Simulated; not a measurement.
Crystal: LaS.

```
La S
1.0
     0.00000    2.92700    2.92700
     2.92700    0.00000    2.92700
     2.92700    2.92700    0.00000
La S
1 1
Direct
  0.00000 0.00000 0.00000
  0.50000 0.50000 0.50000
```

* Program: an electronic-structure code
* Task: relaxation of cell and atoms
* Functional: BLYP
* Potentials or basis: all-electron LAPW, scalar-relativistic
* Basis error allowed: 0.001 eV/atom
* k mesh: 8 × 8 × 8
* Occupations: fermi-dirac, width 0.05 eV
* Spin: no spin polarisation

At the start: volume 25.08 Å³/atom.

**Question.** How do energy, volume and symmetry change on relaxing?

**Answer.** Over 6 steps the energy falls by 31.2 meV/atom and the volume is 26.91 Å³/atom (+7.3 %); space group Fm-3m (No. 225, to 0.05 Å).

Step by step:
```tsv
step	energy change (eV)	largest force (eV/Å)	volume (Å³)
1	0.0000	0.0000	50.15
2	-0.0046	0.0000	57.85
3	-0.0613	0.0000	54.31
4	-0.0623	0.0000	53.75
5	-0.0623	0.0000	53.82
6	-0.0623	0.0000	53.82
```

Final structure:
```
La S
1.0
     0.00000    2.99663    2.99663
     2.99663    0.00000    2.99663
     2.99663    2.99663    0.00000
La S
1 1
Direct
  0.00000 0.00000 0.00000
  0.50000 0.50000 0.50000
```

Cost: the BLYP cell relaxation behind this (2 atoms in its input) took 15 s on 2 threads of Arm Neoverse V1, with a peak memory of 0.28 GiB. The command was `dft run input.yaml --threads 2 --pin off --max-ram 6144MiB --backend cpu --events-out ev --progress --plain --runs-dir out`. The host was shared with other jobs. The program was a development build.
